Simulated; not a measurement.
# Al₂O₃: energy along a strain

Al₂O₃, Cmc2_1, a = 9.634 Å, b = 5.468 Å, c = 4.889 Å. This isn't the usual stable structure of the compound. The program: LDA, PAW, 420 eV, Γ-centred 6×6×6 mesh on 10 atoms, Gaussian smearing 0.05 eV; no spin polarisation. Cell vectors (Å): 4.817 -2.734 0.000; 4.817 2.734 0.000; 0.000 0.000 4.889. The cell is strained by x per cent times the pattern (1 1 0 0 0 0) in the order xx yy zz yz xz xy (engineering shears), with fractional coordinates held. y is the free energy over the start, V0 = 12.878 Å³/atom. Points with a strain past 8.5 % were computed too (3) and aren't used here.

| x (%) | y (meV/atom) |
| --- | --- |
| -7.50 | ? |
| -5.00 | 100.91 |
| -2.50 | 23.59 |
| 0.00 | 0.00 |
| 2.50 | 20.67 |
| 5.00 | 77.37 |
| 7.50 | 163.24 |

**Question.** Fit y = c2 x² + c3 x³ to the other rows, get the stiffness along the pattern, and predict the missing energy.

**Answer.** Least squares on the rows shown. y = 3.5758 x² − 0.090488 x³. The clamped-ion stiffness p·C·p = 2 × 35.76 eV × 160.2 / 12.878 Å³ = 890 GPa. At x = -7.50 the fit asked for gives 239.31 meV/atom. The run gave 243.25 meV/atom, so the fit is 3.94 meV/atom too low, 1.6 % of the span of the series, against an rms of 0.38 meV/atom on the fitted rows. The row lies outside the fitted range. With a term in x⁴ added, a fit to the same known rows predicts 242.67 meV/atom, so most of the miss is curvature that the known rows already hold.

Cost: 10 runs of about 6.8 core-minutes in all, on Intel Xeon Processor @ 2.50GHz (Skylake/Cascade Lake) (shared hosts).